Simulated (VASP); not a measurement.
# BaSn5: relaxation of cell and atoms with LDA

Crystal: BaSn5.

```
Ba Sn
1.0
     5.29786    0.00000    0.00000
    -2.64893    4.58808    0.00000
     0.00000    0.00000    6.98622
Ba Sn
1 5
Direct
  0.00000 0.00000 0.50000
  0.66667 0.33333 0.79000
  0.00000 0.00000 0.00000
  0.66667 0.33333 0.21000
  0.33333 0.66667 0.21000
  0.33333 0.66667 0.79000
```

The cell is a database's computed one.

| Quantity | Value |
| --- | --- |
| Program | VASP 6.6.1 |
| Task | relaxation of cell and atoms |
| Functional | LDA |
| Potentials or basis | VASP PAW LDA potentials, release 64 (Ba_sv, Sn_d) |
| Cutoff | 600 eV |
| k mesh | 9 × 9 × 5 |
| Occupations | methfessel-paxton, width 0.1 eV |
| Spin | no spin polarisation |
| Further INCAR settings | ALGO = Normal; EDIFF = 1e-07; IBRION = 2; EDIFFG = -0.005; NSW = 90; ISIF = 3 |

```yaml
Relaxed_volume: 28.29 Å³/atom
Relaxed_cell: a = 5.297 Å, b = 5.297 Å, c = 6.984 Å, α = 90.00°, β = 90.00°, γ = 120.00°
Space_group_after_relaxing_to_0.05_Å: P6/mmm (No. 191)
Energy_gained_by_relaxing: 0.0 meV/atom
Ionic_steps: 2
Pressure_after_relaxing: 0.0 GPa
Band_gap_on_the_k_mesh: none (metal or under the smearing width)
```

Final structure:
```
Ba Sn
1.0
     5.29729    0.00000    0.00000
    -2.64865    4.58759    0.00000
     0.00000    0.00000    6.98362
Ba Sn
1 5
Direct
  0.00000 0.00000 0.50000
  0.66667 0.33333 0.79003
  0.00000 0.00000 0.00000
  0.66667 0.33333 0.20997
  0.33333 0.66667 0.20997
  0.33333 0.66667 0.79003
```

Levels at points of the mesh, in eV from the Fermi level:
| k point | band 38 | band 39 | band 40 | band 41 | band 42 | band 43 |
| --- | --- | --- | --- | --- | --- | --- |
| (0.00, 0.00, 0.00) | -1.78 | -1.78 | -0.86 | -0.86 | 0.05 | 0.41 |

It took 2.5 min on 2 MPI ranks on AMD EPYC 9R45 96-Core Processor (Zen 5), with other jobs on the host, peak memory 0.42 GiB a rank.

The run has no spin-orbit coupling, so splittings on Ba are missing.
